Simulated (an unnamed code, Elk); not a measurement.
**Band structure of ZnCu**

```
CELL_PARAMETERS angstrom
2.94500 0.00000 0.00000
0.00000 2.94500 0.00000
0.00000 0.00000 2.94500
ATOMIC_POSITIONS crystal
Zn 0.50000 0.50000 0.50000
Cu 0.00000 0.00000 0.00000
```

Atoms are numbered in the order listed.

Conventional cell: a = 2.945 Å, b = 2.945 Å, c = 2.945 Å, α = 90.00°, β = 90.00°, γ = 90.00°. Around Zn (atom 1) lie 8 Cu at 2.55 Å. Around Cu (atom 2) lie 8 Zn at 2.55 Å.

The cell is COD entry 9008814, as deposited and not checked against the literature; nothing was relaxed.

The calculation used DFT, PBE, all-electron APW+lo, Dirac cores, scalar-relativistic bands (Elk 11.2.3 with local patches).

Settings: a Γ-centred 11×11×11 k mesh, Fermi–Dirac smearing of 0.0816 eV, R·Kmax = 8 on the mean sphere radius, lmax = 10, no spin polarisation; the unnamed code's LAPW agrees with Elk's plain run of this crystal in finding no gap (where the two part, Elk's levels and gaps are left out).

Points in fractions of the reciprocal vectors of this cell: Γ (0, 0, 0), X (0, 0.5, 0), M (0.5, 0.5, 0), R (0.5, 0.5, 0.5). The path runs Γ–X–M–Γ–R–X–R–M. Energies are in eV from the Fermi level; (×n) counts levels within 4 meV of each other, which need not be degenerate by symmetry.

Problem. Is there a gap?

Solution. none: with an odd electron count and no spin polarisation the bands can't all be full, a metal in this set-up (in compounds, spin order or a distortion in a larger cell can open a gap).

Problem. List the levels between -20 and 10 eV at the symmetry points.

Solution. 
Γ: -10.32, -7.75 (×2), -7.05 (×3), -3.50 (×2), -2.64 (×3), 6.25 (×3)
X: -7.79, -7.52, -7.21 (×2), -6.96, -6.10, -5.10, -3.62, -3.20 (×2), -2.71, -1.92
M: -7.97, -7.64, -7.31 (×2), -6.76, -4.59, -3.30, -2.79 (×2), -2.40, -1.87 (×2), 1.83, 2.13
R: -7.64 (×3), -6.75 (×2), -4.23 (×3), -2.39 (×2), 3.91, 4.36 (×3), 4.58 (×3), 6.13

Wall time with 2 atoms in the input: unnamed code, 44 s on one thread of Intel Xeon Platinum 8259CL (Skylake/Cascade Lake). Time covers all that its run computed. The hosts were shared, and the unnamed code was a development build.
